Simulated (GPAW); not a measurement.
The system is Cu.

```
Cu
1.0
     0.00000    1.80750    1.80750
     1.80750    0.00000    1.80750
     1.80750    1.80750    0.00000
Cu
1
Direct
  0.00000 0.00000 0.00000
```

```yaml
Program: GPAW 26.7.0
Task: relaxation of cell and atoms
Functional: PBEsol
Dispersion: D3(BJ)
Potentials_or_basis: PAW data sets generated in the run's folder for this functional
Cutoff: 600 eV
Basis: pw
k_mesh: 13 × 13 × 13
Occupations: fermi-dirac, width 0.05 eV
Spin: no spin polarisation
```

At the start: pressure -11.9 GPa; volume 11.81 Å³/atom.

Question: How do energy, volume and symmetry change on relaxing?

Answer: Over 4 steps the energy falls by 33.7 meV/atom and the volume is 10.94 Å³/atom (-7.3 %); space group Fm-3m (No. 225, to 0.05 Å).

Step by step:
| step | energy change (eV) | largest force (eV/Å) | pressure (GPa) | volume (Å³) |
| --- | --- | --- | --- | --- |
| 1 | 0.0000 | 0.0000 | -11.90 | 11.81 |
| 2 | -0.0250 | 0.0000 | -6.65 | 11.37 |
| 3 | -0.0334 | 0.0000 | 0.95 | 10.89 |
| 4 | -0.0337 | 0.0000 | -0.06 | 10.94 |

Final structure:
```
Cu
1.0
     0.00000    1.76222    1.76222
     1.76222    0.00000    1.76222
     1.76222    1.76222    0.00000
Cu
1
Cartesian
  0.0000 0.0000 0.0000
```

Caveat: with this Cu data set, volumes or pressures lay over 1.5 % or 2 GPa off other programs in two to four cells of ten; the real-space grid changes only in steps as the cell moves; pairwise dispersion overbinds metals, which lowers pressure and volume.

Timing: the PBEsol+D3(BJ) cell relaxation behind this took 39 s on one thread of Arm Neoverse V1. The host was shared, so the time is rough.
